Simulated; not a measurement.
# MoIr: do energies and stresses tell the same story?

All numbers below come from DFT r2SCAN, scalar-relativistic, plane waves, PAW.

Cutoff 500 eV; k points 10×16×10 on the computed 4-atom cell (Γ-centred); Gaussian smearing, width 0.10 eV; no spin polarisation.

Relaxed cell: Pmma, a = 4.433 Å, b = 2.758 Å, c = 4.819 Å, α = 90.00°, β = 90.00°, γ = 90.00°, 4 atoms in the primitive cell. Whether it is the stable form of this composition wasn't checked.

Energies at zero smearing and pressures from the stress tensor, at volumes with shape and atoms relaxed:
```json
{"V (Å³/atom)": "13.843", "E − E(first) (meV/atom)": "0.00", "P (GPa)": "23.58"}
{"V (Å³/atom)": "14.285", "E − E(first) (meV/atom)": "-46.87", "P (GPa)": "10.80"}
{"V (Å³/atom)": "14.726", "E − E(first) (meV/atom)": "-61.28", "P (GPa)": "-0.01"}
{"V (Å³/atom)": "15.168", "E − E(first) (meV/atom)": "-48.28", "P (GPa)": "-9.13"}
{"V (Å³/atom)": "15.610", "E − E(first) (meV/atom)": "-12.16", "P (GPa)": "-16.80"}
```

**Question.** Check P = −dE/dV between neighbouring volumes, and get the bulk modulus from the pressures alone.

**Answer.** With 1 eV/Å³ = 160.2 GPa:
```csv
middle V (Å³/atom),−ΔE/ΔV (GPa),mean P (GPa)
14.064,16.996,17.192
14.506,5.227,5.397
14.947,-4.715,-4.566
15.389,-13.097,-12.965
```

The two differ by 0.20 GPa at most. The mean of two end pressures misses the average over a step by about ΔV² P″/12, up to 0.18 GPa here; with that taken off 0.02 GPa remains. Around V = 14.726 Å³/atom, the two neighbours give B = −V ΔP/ΔV = 14.726 × 19.93 / 0.884 = 332.1 GPa, against B0 = 330.5 GPa from the Birch–Murnaghan fit of the energies.

Spin–orbit coupling is left out, which can shift energies with elements as heavy as these.

Wall times with 4 atoms in the input, where recorded: r2SCAN single point, 2.7 min; r2SCAN fixed-volume relaxation (4 runs), 2.7 to 3.3 min each; r2SCAN cell relaxation, 6 min. They ran on one thread (processor not recorded). The times give a sense of scale, and aren't a controlled comparison. The program was a development build.
